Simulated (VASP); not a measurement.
# HgSe (F-43m) in VASP: further runs

Runs on HgSe. Level: r2SCAN+rVV10. Tasks: single point, relaxation of cell and atoms.

Program: VASP 6.6.1. These are calculated values, not measurements. Logs are shortened: lines on timing, memory, paths and dates and some standing lists are left out, and cuts for length are marked.

**1. The cell of the first run**

Symmetry: F-43m, No. 216, cubic system. The conventional cell has a = 6.144 Å, b = 6.144 Å, c = 6.144 Å, α = 90.00°, β = 90.00°, γ = 90.00°. Hg (site symmetry -43m) has 4 Se at 2.66 Å within 3.5 Å. Se (site symmetry -43m) has 4 Hg at 2.66 Å within 3.5 Å.

**2. Single point, r2SCAN+rVV10**

POSCAR

```
HgSe
1.0
    0.0000000000      3.0721613350      3.0721613350
    3.0721613350      0.0000000000      3.0721613350
    3.0721613350      3.0721613350      0.0000000000
Hg Se
1 1
Direct
    0.0000000000      0.0000000000      0.0000000000
    0.2500000000      0.2500000000      0.2500000000
```

INCAR.step1

```
  ALGO = Normal
  EDIFF = 1E-5
  ENCUT = 550
  GGA = PE
  GGA_COMPAT = False
  ISMEAR = 0
  LASPH = True
  LCHARG = False
  LREAL = False
  LWAVE = True
  NBANDS = 16
  NELM = 120
  PREC = Accurate
  SIGMA = 0.1
```

INCAR.step2

```
  ALGO = Normal
  BPARAM = 11.95
  CPARAM = 0.0093
  EDIFF = 1E-6
  ENCUT = 550
  GGA_COMPAT = False
  ISIF = 2
  ISMEAR = 0
  ISTART = 1
  IVDW_NL = 2
  LASPH = True
  LCHARG = False
  LMIXTAU = True
  LREAL = False
  LUSE_VDW = True
  LWAVE = False
  METAGGA = R2SCAN
  NBANDS = 16
  NELM = 120
  PREC = Accurate
  SIGMA = 0.1
```

KPOINTS

```
k-points
0
Gamma
  10 10 10
```

Potentials or basis: VASP PAW PBE potentials, release 64 (Hg, Se).

Command:

```bash
cat potpaw_PBE.64/Hg/POTCAR potpaw_PBE.64/Se/POTCAR > POTCAR
cp INCAR.step1 INCAR
mpirun -np 1 vasp_std > vasp.out
cp INCAR.step2 INCAR
mpirun -np 1 vasp_std > vasp.out
```

OUTCAR:

```text
BPARAM = 11.95
   EDIFF = 1E-6
   ENCUT = 550
   ISIF = 2
   ISMEAR = 0
   ISTART = 1
   IVDW_NL = 2
   LASPH = True
   LREAL = False
   METAGGA = R2SCAN
   NELM = 120
   PREC = Accurate

 ion  position               nearest neighbor table
   1  0.000  0.000  0.000-   2 2.66   2 2.66   2 2.66   2 2.66
   2  0.250  0.250  0.250-   1 2.66   1 2.66   1 2.66   1 2.66

  LATTYP: Found a face centered cubic cell.
 ALAT       =     6.1443226700

  Lattice vectors:

 A1 = (   0.0000000000,   3.0721613350,   3.0721613350)
 A2 = (   3.0721613350,   0.0000000000,   3.0721613350)
 A3 = (   3.0721613350,   3.0721613350,   0.0000000000)

Analysis of symmetry for initial positions (statically):
=====================================================================
 Subroutine PRICEL returns:
 Original cell was already a primitive cell.

 Routine SETGRP: Setting up the symmetry group for a
 face centered cubic supercell.

 Subroutine GETGRP returns: Found 24 space group operations
 (whereof 24 operations were pure point group operations)
 out of a pool of 48 trial point group operations.

The static configuration has the point symmetry T_d .

Analysis of symmetry for dynamics (positions and initial velocities):
=====================================================================
 Subroutine PRICEL returns:
 Original cell was already a primitive cell.

 Routine SETGRP: Setting up the symmetry group for a
 face centered cubic supercell.

 Subroutine GETGRP returns: Found 24 space group operations
 (whereof 24 operations were pure point group operations)
 out of a pool of 48 trial point group operations.

The dynamic configuration has the point symmetry T_d .

 Subroutine INISYM returns: Found 24 space group operations
 (whereof 24 operations are pure point group operations),
 and found     1 'primitive' translations

----------------------------------------------------------------------------------------

                                     Primitive cell

  volume of cell :      57.9912

  direct lattice vectors                    reciprocal lattice vectors
     0.000000000  3.072161335  3.072161335    -0.162751869  0.162751869  0.162751869
     3.072161335  0.000000000  3.072161335     0.162751869 -0.162751869  0.162751869
     3.072161335  3.072161335  0.000000000     0.162751869  0.162751869 -0.162751869

  length of vectors
     4.344692226  4.344692226  4.344692226     0.281894507  0.281894507  0.281894507

  position of ions in fractional coordinates (direct lattice)
     0.000000000  0.000000000  0.000000000
     0.250000000  0.250000000  0.250000000

  ion indices of the primitive-cell ions
   primitive index   ion index
                 1           1
                 2           2

----------------------------------------------------------------------------------------

 KPOINTS: k-points

Automatic generation of k-mesh.
 Grid dimensions read from file:
 generate k-points for:   10   10   10

 Generating k-lattice:

  Cartesian coordinates                     Fractional coordinates (reciprocal lattice)
    -0.016275187  0.016275187  0.016275187     0.100000000  0.000000000  0.000000000
     0.016275187 -0.016275187  0.016275187     0.000000000  0.100000000  0.000000000
     0.016275187  0.016275187 -0.016275187     0.000000000  0.000000000  0.100000000

  Length of vectors
     0.028189451  0.028189451  0.028189451

  Shift w.r.t. Gamma in fractional coordinates (k-lattice)
     0.000000000  0.000000000  0.000000000

 Subroutine IBZKPT returns following result:
 ===========================================

 Found     47 irreducible k-points:

 Following reciprocal coordinates:
            Coordinates               Weight
  0.000000  0.000000  0.000000      1.000000
  0.100000  0.000000  0.000000      8.000000
  0.200000  0.000000  0.000000      8.000000
  0.300000  0.000000  0.000000      8.000000
  0.400000  0.000000  0.000000      8.000000
  0.500000  0.000000  0.000000      4.000000
[... 16 lines left out ...]
  0.300000  0.300000  0.000000      6.000000
  0.400000  0.300000  0.000000     24.000000
 [... further k-points ...]
   k-points           NKPTS =     47   k-points in BZ     NKDIM =     47   number of bands    NBANDS=     16
   number of dos      NEDOS =    301   number of ions     NIONS =      2
   total plane-waves  NPLWV =  46656
   dimension x,y,z NGX =    36 NGY =   36 NGZ =   36
   dimension x,y,z NGXF=    72 NGYF=   72 NGZF=   72
   ions per type =               1   1
   NGX,Y,Z   is equivalent  to a cutoff of  13.78, 13.78, 13.78 a.u.
   NGXF,Y,Z  is equivalent  to a cutoff of  27.55, 27.55, 27.55 a.u.
 SYSTEM =  unknown system
   PREC   = accura    normal or accurate (medium, high low for compatibility)
   ISTART =      1    job   : 0-new  1-cont  2-samecut
   ICHARG =      0    charge: 1-file 2-atom 10-const
   ISPIN  =      1    spin polarized calculation?
   LNONCOLLINEAR =      F non collinear calculations
   LSORBIT =      F    spin-orbit coupling
   LASPH  =      T    aspherical Exc in radial PAW
   ENCUT  =  550.0 eV  40.42 Ry    6.36 a.u.   8.31  8.31  8.31*2*pi/ulx,y,z
   NELM   =    120;   NELMIN=  2; NELMDL=  0     # of ELM steps
   EDIFF  = 0.1E-05   stopping-criterion for ELM
   LREAL  =      F    real-space projection
   EDIFFG = 0.1E-04   stopping-criterion for IOM
   NSW    =      0    number of steps for IOM
   IBRION =     -1    ionic relax: 0-MD 1-quasi-New 2-CG
   NFREE  =      0    steps in history (QN), initial steepest desc. (CG)
   ISIF   =      2    stress and relaxation
   ISYM   =      2    0-nonsym 1-usesym 2-fastsym
   POTIM  = 0.5000    time-step for ionic-motion
   TEBEG  =    0.0;   TEEND  =   0.0 temperature during run
   PSTRESS=    0.0 pullay stress
   NELECT =      18.0000    total number of electrons
   NUPDOWN=      -1.0000    fix difference up-down
   EMIN   =  10.00;   EMAX   =-10.00  energy-range for DOS
   EFERMI =   0.00;   METHOD = LEGACY
   ISMEAR =     0;   SIGMA  =   0.10  broadening in eV -4-tet -1-fermi 0-gaus
   EFERMI_NEDOS =   21; number of points for ismear=-14 and -15
   IALGO  =     38    algorithm
   IMIX   =      4    mixing-type and parameters
     AMIX     =   0.40;   BMIX     =  1.00
     AMIX_MAG =   1.60;   BMIX_MAG =  1.00
  volume/ion in A,a.u.               =      29.00       195.67
  Fermi-wavevector in a.u.,A,eV,Ry     =   1.108439  2.094645 16.716610  1.228636
  Thomas-Fermi vector in A             =   2.244966
   LORBIT       =      0    0 simple, 1 ext, 2 COOP (PROOUT), +10 PAW based schemes
   METAGGA = R2SCAN    functional components
   LHFCALC =     F    Hartree Fock is set to
   AEXX    =    0.0000 exact exchange contribution
   IVDW_NL    =     2    kernel type
   BPARAM     =11.9500
   IVDW    =     0    specifies the selected vdW correction
   LEPSILON=     F    determine dielectric tensor
   LRPA    =     F    only Hartree local field effects (RPA)
 non-spin polarized calculation
 Gauss-broadening in eV      SIGMA  =   0.10
  energy-cutoff  :      550.00
  volume of cell :       57.99
 maximum number of plane-waves:      1724
 NGX is ok and might be reduce to    36
   NGX = 17   NGY = 17   NGZ = 17

 number of electron      17.9999999 magnetization

 Free energy of the ion-electron system (eV)
  ---------------------------------------------------
  ext. energy  EPLUGINS =         0.00000000
  ---------------------------------------------------
  free energy    TOTEN  =       -63.65850599 eV

  energy without entropy =      -63.65826980  energy(sigma->0) =      -63.65838790

 E-fermi :   1.2080     XC(G=0):  -9.5807

 val. band max:        1.1572555367   @ k =   0.0000   0.0000   0.0000
 cond. band min:       1.7514334942   @ k =   0.1000   0.0000   0.0000
 fundamental gap:      0.5941779575
 Fermi energy:         1.2079842385

 k-point     1 :       0.0000    0.0000    0.0000
  band No.  band energies     occupation
      1     -12.5823      2.00000
      2      -6.0749      2.00000
      3      -6.0749      2.00000
      4      -6.0749      2.00000
      5      -5.3310      2.00000
      6      -5.3310      2.00000
[... 8 lines left out ...]
     15      12.9667      0.00000
     16      12.9667      0.00000

 k-point     2 :       0.1000    0.0000    0.0000
  band No.  band energies     occupation
      1     -12.5404      2.00000
      2      -6.0552      2.00000
      3      -6.0552      2.00000
      4      -6.0546      2.00000
      5      -5.3326      2.00000
      6      -5.3326      2.00000
[... 8 lines left out ...]
     15      12.2191      0.00000
     16      12.2191      0.00000

 k-point     3 :       0.2000    0.0000    0.0000
  band No.  band energies     occupation
      1     -12.4285      2.00000
      2      -6.0056      2.00000
      3      -6.0056      2.00000
      4      -5.9704      2.00000
      5      -5.3321      2.00000
      6      -5.3321      2.00000
[... 8 lines left out ...]
     15      11.7432      0.00000
     16      11.7432      0.00000

 k-point     4 :       0.3000    0.0000    0.0000
  band No.  band energies     occupation
      1     -12.2857      2.00000
      2      -5.9509      2.00000
      3      -5.9509      2.00000
      4      -5.7658      2.00000
      5      -5.3200      2.00000
      6      -5.3200      2.00000
[... 8 lines left out ...]
     15      11.9366      0.00000
     16      11.9366      0.00000

 k-point     5 :       0.4000    0.0000    0.0000
  band No.  band energies     occupation
      1     -12.1665      2.00000
      2      -5.9141      2.00000
      3      -5.9141      2.00000
      4      -5.3910      2.00000
      5      -5.2982      2.00000
      6      -5.2982      2.00000
[... 8 lines left out ...]
     15      12.7613      0.00000
     16      12.7613      0.00000

 k-point     6 :       0.5000    0.0000    0.0000
  band No.  band energies     occupation
      1     -12.1201      2.00000
      2      -5.9022      2.00000
      3      -5.9022      2.00000
      4      -5.2866      2.00000
      5      -5.2866      2.00000
      6      -5.0222      2.00000
[... 8 lines left out ...]
     15      13.5116      0.00000
     16      13.5117      0.00000

 k-point     7 :       0.1000    0.1000    0.0000
  band No.  band energies     occupation
      1     -12.5264      2.00000
      2      -6.0714      2.00000
      3      -6.0367      2.00000
      4      -6.0367      2.00000
      5      -5.3459      2.00000
      6      -5.3209      2.00000
[... 8 lines left out ...]
     15      11.3147      0.00000
     16      13.0055      0.00000

 k-point     8 :       0.2000    0.1000    0.0000
  band No.  band energies     occupation
      1     -12.4377      2.00000
      2      -6.0406      2.00000
      3      -5.9857      2.00000
      4      -5.9761      2.00000
      5      -5.3565      2.00000
      6      -5.3115      2.00000
[... 8 lines left out ...]
     15      11.9072      0.00000
     16      12.5967      0.00000

 k-point     9 :       0.3000    0.1000    0.0000
  band No.  band energies     occupation
      1     -12.3048      2.00000
      2      -5.9749      2.00000
      3      -5.9268      2.00000
      4      -5.8343      2.00000
      5      -5.3494      2.00000
      6      -5.2989      2.00000
[... 8 lines left out ...]
     15      11.9317      0.00000
     16      12.5630      0.00000
[... 172 lines left out ...]
 k-point    19 :       0.5000    0.2000    0.0000
  band No.  band energies     occupation
      1     -12.0684      2.00000
      2      -5.8744      2.00000
      3      -5.7922      2.00000
      4      -5.4604      2.00000
      5      -5.2754      2.00000
      6      -5.0734      2.00000
[... 8 lines left out ...]
     15      13.3688      0.00000
     16      13.6913      0.00000

 k-point    20 :      -0.4000    0.2000    0.0000
  band No.  band energies     occupation
      1     -12.0587      2.00000
      2      -5.8618      2.00000
      3      -5.8085      2.00000
      4      -5.3664      2.00000
      5      -5.3070      2.00000
      6      -5.0113      2.00000
[... 8 lines left out ...]
     15      12.5491      0.00000
     16      13.2577      0.00000

 k-point    21 :      -0.3000    0.2000    0.0000
  band No.  band energies     occupation
      1     -12.1237      2.00000
      2      -5.8674      2.00000
      3      -5.8552      2.00000
      4      -5.4910      2.00000
      5      -5.3433      2.00000
      6      -5.2315      2.00000
[... 8 lines left out ...]
     15      12.4591      0.00000
     16      13.6244      0.00000

 k-point    22 :      -0.2000    0.2000    0.0000
  band No.  band energies     occupation
      1     -12.2365      2.00000
      2      -5.9213      2.00000
      3      -5.8997      2.00000
      4      -5.7516      2.00000
      5      -5.3593      2.00000
      6      -5.2755      2.00000
[... 8 lines left out ...]
     15      12.6904      0.00000
     16      13.3010      0.00000

 k-point    23 :       0.3000    0.3000    0.0000
  band No.  band energies     occupation
      1     -12.1860      2.00000
      2      -5.9682      2.00000
      3      -5.7775      2.00000
      4      -5.7775      2.00000
      5      -5.3616      2.00000
      6      -5.2610      2.00000
[... 8 lines left out ...]
     15      13.2778      0.00000
     16      14.7870      0.00000

 k-point    24 :       0.4000    0.3000    0.0000
  band No.  band energies     occupation
      1     -12.0914      2.00000
      2      -5.9058      2.00000
      3      -5.7131      2.00000
      4      -5.6853      2.00000
      5      -5.2711      2.00000
      6      -5.2497      2.00000
[... 8 lines left out ...]
     15      13.5460      0.00000
     16      14.9840      0.00000

 [... further k-points ...]
[... 5 lines left out ...]
  --------------------------------------------------------------------------------------
  -------------------------------------------------------------------------------------
  Total        0.1645673      0.1645673      0.1645673     -0.0000000      0.0000000      0.0000000
  in kB        4.5466565      4.5466565      4.5466565     -0.0000000      0.0000000      0.0000000
  external PRESSURE =       4.5466565 kB  Pullay stress =       0.0000000 kB

 VOLUME and BASIS-vectors are now :
 -----------------------------------------------------------------------------
  energy-cutoff  :      550.00
  volume of cell :       57.99
      direct lattice vectors                 reciprocal lattice vectors
     0.000000000  3.072161335  3.072161335    -0.162751869  0.162751869  0.162751869
     3.072161335  0.000000000  3.072161335     0.162751869 -0.162751869  0.162751869
     3.072161335  3.072161335  0.000000000     0.162751869  0.162751869 -0.162751869

 POSITION                                       TOTAL-FORCE (eV/Angst)
 -----------------------------------------------------------------------------------
      0.00000      0.00000      0.00000        -0.000000     -0.000000      0.000000
      1.53608      1.53608      1.53608         0.000000      0.000000     -0.000000
 -----------------------------------------------------------------------------------
    total drift:                                0.000000      0.000000      0.000000

  FREE ENERGIE OF THE ION-ELECTRON SYSTEM (eV)
  ---------------------------------------------------
  free  energy   TOTEN  =       -63.6585059922 eV

  energy  without entropy=      -63.6582697998  energy(sigma->0) =      -63.65838790
```

Wall time 2.5 min (1 thread of Intel Xeon 6975P-C (Granite Rapids), shared host); peak memory 0.41 GiB.

What came out:

- Free energy: -63.6585 eV
- Pressure: 0.5 GPa
- Band gap on the k mesh: zero (filled and empty bands touch)

Caveat: the PAW data sets were made with another functional, which shifts forces and pressure a little; spin-orbit coupling is left out, which moves the levels of the heavy elements.

**3. Relaxation of cell and atoms, r2SCAN+rVV10**

This run uses another cell than the first one, of 28.07 Å³/atom, 0.968 times its volume.

POSCAR

```
HgSe
1.0
    0.0000000000      3.0390000000      3.0390000000
    3.0390000000      0.0000000000      3.0390000000
    3.0390000000      3.0390000000      0.0000000000
Hg Se
1 1
Direct
    0.0000000000      0.0000000000      0.0000000000
    0.2500000000      0.2500000000      0.2500000000
```

INCAR.step1

```
SYSTEM = HgSe
  PREC = Accurate
  ENCUT = 550
  ISMEAR = 0
  SIGMA = 0.1
  LREAL = .FALSE.
  LASPH = .TRUE.
  NELM = 120
  GGA = PE
  ALGO = Normal
  EDIFF = 1E-5
  LWAVE = .TRUE.
  LCHARG = .FALSE.
  GGA_COMPAT = .FALSE.
  IBRION = 2
  ISIF = 3
  EDIFFG = -0.005
  NELMIN = 4
  NSW = 100
```

INCAR.step2

```
SYSTEM = HgSe
  PREC = Accurate
  ENCUT = 550
  EDIFF = 1E-7
  ISMEAR = 0
  SIGMA = 0.1
  LREAL = .FALSE.
  LASPH = .TRUE.
  NELM = 120
  ALGO = Normal
  ISIF = 3
  LWAVE = .FALSE.
  LCHARG = .FALSE.
  METAGGA = R2SCAN
  LMIXTAU = .TRUE.
  LUSE_VDW = .TRUE.
  IVDW_NL = 2
  BPARAM = 11.95
  CPARAM = 0.0093
  IBRION = 2
  NSW = 80
  EDIFFG = -0.005
  ISTART = 1
  GGA_COMPAT = .FALSE.
  NELMIN = 4
```

KPOINTS

```
regular mesh
0
G
  10 10 10
  0 0 0
```

Potentials or basis: VASP PAW PBE potentials, release 64 (Hg, Se).

Command:

```bash
cat potpaw_PBE.64/Hg/POTCAR potpaw_PBE.64/Se/POTCAR > POTCAR
cp INCAR.step1 INCAR
mpirun -np 1 vasp_std > vasp.out
cp INCAR.step2 INCAR
mpirun -np 1 vasp_std > vasp.out
```

Wall time 8.2 min (1 thread of Intel Xeon 6975P-C (Granite Rapids), shared host); peak memory 0.41 GiB.

It converged, with:

* Free energy: -63.6587 eV
* Relaxed volume: 29.23 Å³/atom
* Relaxed cell: a = 4.357 Å, b = 4.357 Å, c = 4.357 Å, α = 60.00°, β = 60.00°, γ = 60.00°
* Space group after relaxing (to 0.05 Å): F-43m (No. 216)
* Energy gained by relaxing: 8.4 meV/atom
* Ionic steps: 3
* Pressure after relaxing: 0.0 GPa
* Band gap on the k mesh: zero (filled and empty bands touch)

The path:
| step | energy change (eV) | largest force (eV/Å) | pressure (GPa) | volume (Å³) |
| --- | --- | --- | --- | --- |
| 1 | 0.0000 | 0.0000 | 2.39 | 56.13 |
| 2 | -0.0132 | 0.0000 | -0.97 | 59.61 |
| 3 | -0.0167 | 0.0000 | 0.01 | 58.47 |

Final structure:
```cif
data_structure
_symmetry_space_group_name_H-M 'P 1'
_symmetry_Int_Tables_number 1
_cell_length_a 4.3565
_cell_length_b 4.3565
_cell_length_c 4.3565
_cell_angle_alpha 60.000
_cell_angle_beta 60.000
_cell_angle_gamma 60.000
_cell_volume 58.47
loop_
_atom_site_label
_atom_site_type_symbol
_atom_site_fract_x
_atom_site_fract_y
_atom_site_fract_z
_atom_site_occupancy
Hg1 Hg 0.00000 0.00000 0.00000 1
Se1 Se 0.25000 0.25000 0.25000 1
```

Levels at points of the mesh, in eV from the Fermi level:
```
           k point  band 5  band 6  band 7  band 8  band 9  band 10  band 11  band 12  band 13
(0.00, 0.00, 0.00)   -6.51   -6.51   -0.77   -0.05   -0.05    -0.05     5.90     5.90     5.90
(0.50, 0.00, 0.00)   -6.46   -6.20   -5.43   -0.98   -0.98     1.31     6.61     6.61     7.15
(0.50, 0.50, 0.00)   -6.40   -6.16   -5.05   -2.26   -2.26     2.91     3.25     8.66    10.22
```

Caveat: the PAW data sets were made with another functional, which shifts forces and pressure a little; spin-orbit coupling is left out, which moves the levels of the heavy elements. Zero-point motion and thermal expansion aren't in these numbers.
